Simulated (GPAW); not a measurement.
# CsAu: band structure with PBEsol+U

The system is CsAu.

```
Au Cs
1.0
     4.25800    0.00000    0.00000
     0.00000    4.25800    0.00000
     0.00000    0.00000    4.25800
Au Cs
1 1
Direct
  0.00000 0.00000 0.00000
  0.50000 0.50000 0.50000
```

```
Program             : GPAW 26.7.0
Task                : band structure
Functional          : PBEsol
Potentials or basis : PAW data sets generated in the run's folder for this functional
Cutoff              : 600 eV
Basis               : pw
k mesh              : 6 × 6 × 6
Occupations         : fermi-dirac, width 0.05 eV
Spin                : no spin polarisation
Hubbard terms       : Au d U = 1 eV
Maxiter             : 150
Band path           : GXMGRX,MR
Band points         : 100
```

The pressure is -0.6 GPa, the band gap on the k mesh is 0.75 eV, indirect (least direct gap 1.39 eV) and the band gap along the path is 0.75 eV, indirect (least direct gap 1.39 eV).

Levels at the corners of the path, in eV from the valence-band top:
```
point  band 6  band 7  band 8  band 9  band 10  band 11  band 12  band 13  band 14  band 15
    Γ   -2.91   -2.91   -2.51   -2.51    -2.51     3.80     3.80     6.44     6.44     6.44
    X   -2.51   -2.49   -2.49   -2.48    -0.97     0.75     3.82     4.32     4.32     7.96
    M   -2.81   -2.67   -2.67   -2.30    -1.31     3.39     3.39     4.24     6.57     6.57
    Γ   -2.91   -2.91   -2.51   -2.51    -2.51     3.80     3.80     6.44     6.44     6.44
    R   -2.48   -2.48   -2.29   -2.29     0.00     1.39     1.39     1.39     8.89     8.89
    X   -2.51   -2.49   -2.49   -2.48    -0.97     0.75     3.82     4.32     4.32     7.96
    M   -2.81   -2.67   -2.67   -2.30    -1.31     3.39     3.39     4.24     6.57     6.57
    R   -2.48   -2.48   -2.29   -2.29     0.00     1.39     1.39     1.39     8.89     8.89
```

Run time: 91 s on 1 thread of Arm Neoverse V1 (shared host), peak memory 0.38 GiB.

Caveat: with these Cu and Au data sets, volumes or pressures lay over 1.5 % or 2 GPa off other programs in two to four cells of ten; spin-orbit coupling is left out, which moves the levels of the heavy elements; the U is typed as a test and isn't derived for this compound.
